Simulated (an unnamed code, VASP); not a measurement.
# Two plane-wave programs on ZrB

File INCAR:

```
SYSTEM = ZrB
  ALGO = Normal
  EDIFF = 1E-6
  EDIFFG = -0.04
  ENCUT = 600
  GGA = PE
  IBRION = 2
  ISIF = 3
  ISMEAR = 0
  LASPH = .True.
  LCHARG = .False.
  LREAL = .False.
  LWAVE = .False.
  NELM = 100
  NSW = 60
  PREC = Accurate
  SIGMA = 0.1
```

The input KPOINTS:

```
k-points
0
Gamma
  6 6 6
  0 0 0
```

Contents of POSCAR:

```
ZrB
1.0
    0.0000000000      2.3250000000      2.3250000000
    2.3250000000      0.0000000000      2.3250000000
    2.3250000000      2.3250000000      0.0000000000
Zr B
1 1
Direct
    0.0000000000      0.0000000000      0.0000000000
    0.5000000000      0.5000000000      0.5000000000
```

Input for the unnamed code:

```yaml
crystal:
  lattice:
    - [0.0, 2.325, 2.325]
    - [2.325, 0.0, 2.325]
    - [2.325, 2.325, 0.0]
  atoms:
    - { symbol: Zr, position: [0.0, 0.0, 0.0] }
    - { symbol: B, position: [0.5, 0.5, 0.5] }
basis:
  ecutwfc: 420
kpoints:
  mp_grid: { grid: [6, 6, 6] }
hamiltonian:
  xc: pbe
scf:
  occupations: { method: gaussian, width: 0.1 }
output:
  forces: true
  stress: true
  eigenvalues: true
relax:
  adjacent_minimum: "off"
  f_tol: 0.04
  max_steps: 40
  cell: { stress_tol: 0.4 }
```

Alike in both runs: task relaxation of cell and atoms; functional PBE; k mesh 6 × 6 × 6; occupations gaussian, width 0.1 eV; no spin polarisation.

|  | VASP | unnamed code |
| --- | --- | --- |
| version | VASP 6.6.1 | unnamed code |
| potentials or method | VASP PAW PBE potentials, release 64 (Zr_sv, B) | scalar-relativistic, plane waves, PAW |
| plane-wave cutoff (eV) | 600 | 420 |
| valence electrons in the cell | 15 | 15 |

VASP gave:

```
gap on the k mesh at the Fermi level, each at its own relaxed structure (eV) : none
relaxed volume (Å³/atom)                                                     : 14.78
relaxed cell length with the largest relative difference (Å)                 : 3.470
energy change over the relaxation (meV/atom)                                 : -210
```

Problem. Estimate the unnamed code's values.

Solution. gap on the k mesh at the Fermi level, each at its own relaxed structure (eV): none; relaxed volume (Å³/atom): 14.73; relaxed cell length with the largest relative difference (Å): 3.467; energy change over the relaxation (meV/atom): -208.

A gap of «none» marks a metal or a gap that the smearing closes.

Caveats: the k mesh is coarse (spacing up to 0.39 Å⁻¹), so the values aren't converged; the volume moved by over 15 %; the volume moved by +18 % from the deposited cell, more than functionals usually miss. PBE usually gives volumes a little too large and moduli too small. Zero-point motion and thermal expansion aren't in these numbers.

How long it took:

|  | unnamed code | VASP |
| --- | --- | --- |
| wall time | 1.7 s | not given |
| run on | 1 thread | 1 core |
| processor | Intel Xeon 6975P-C (Granite Rapids) | Intel Xeon Platinum 8488C (Sapphire Rapids) |
| launch command | `dft run input.yaml --threads 1 --pin off --max-ram 2560MiB --backend cpu --events-out ev --progress --plain --runs-dir out` | `mpirun -np 1 vasp_std > vasp.out` |

Each time is that of a single run on a shared host, so it is rough. The unnamed code's time covers its whole relaxation, of 5 steps. The unnamed code was a development build. These times show the scale of the cost.
